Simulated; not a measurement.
# Relaxing CdAu

All numbers below come from DFT PBE, scalar-relativistic, plane waves, PAW. Run with 420 eV cutoff, 12×12×12 k-mesh, Gaussian smearing of 0.10 eV, no spin polarisation.

What was changed: uniaxial strain along a, with b, c and atoms relaxed: +3.0 %.

Spin–orbit coupling is left out, which can shift energies with elements as heavy as these.

Input:

```yaml
crystal:
  lattice:
    - [3.4898964586, 0.0, 0.0]
    - [0.0, 3.3628371215, 0.0]
    - [0.0, 0.0, 3.3628371215]
  atoms:
    - { symbol: Cd, position: [0.5, 0.5, 0.5] }
    - { symbol: Au, position: [0.0, 0.0, 0.0] }
basis:
  ecutwfc: 420
kpoints:
  mp_grid: { grid: [12, 12, 12] }
hamiltonian:
  xc: pbe
scf:
  occupations: { method: gaussian, width: 0.1 }
output:
  forces: true
  stress: true
  eigenvalues: true
relax:
  adjacent_minimum: "off"
  f_tol: 0.008
  max_steps: 40
  cell: { stress_tol: 0.015, fix: [a, angles] }
```

F is the free energy. Steps run on the plane waves of an earlier cell, but the last one, and at times one on the way, on a freshly chosen basis, so a repeated geometry can differ a little in energy. The held parts of the cell keep their stress, so P needn't end at zero.

Steps:

```
step F − F(1) (eV) largest force component (eV/Å) V (Å³/atom) P (GPa)
   1         0.0000                           0.000       19.733    -1.31
   2        -0.0013                           0.000       19.332     0.53
   3        -0.0020                           0.000       19.495    -0.25
   4        -0.0020                           0.000       19.491    -0.23
   5        -0.0018                           0.000       19.491    -0.23
```

Relaxed structure:

```xyz
2
Lattice="3.4899 0.0000 0.0000 0.0000 3.3422 0.0000 0.0000 0.0000 3.3422" Properties=species:S:1:pos:R:3 pbc="T T T"
Cd    1.7449    1.6711    1.6711
Au    0.0000    0.0000    0.0000
```

The structure is tetragonal, space group P4/mmm (No. 123). The conventional cell has a = 3.342 Å, b = 3.342 Å, c = 3.490 Å, α = 90.00°, β = 90.00°, γ = 90.00°. Cd (site symmetry 4/mmm) is surrounded by 8 Au at 2.94 Å and 4 Cd at 3.34 Å. Au (site symmetry 4/mmm) has 8 Cd at 2.94 Å and 4 Au at 3.34 Å as nearest neighbours.

The run converged. The run took roughly 40 core-seconds.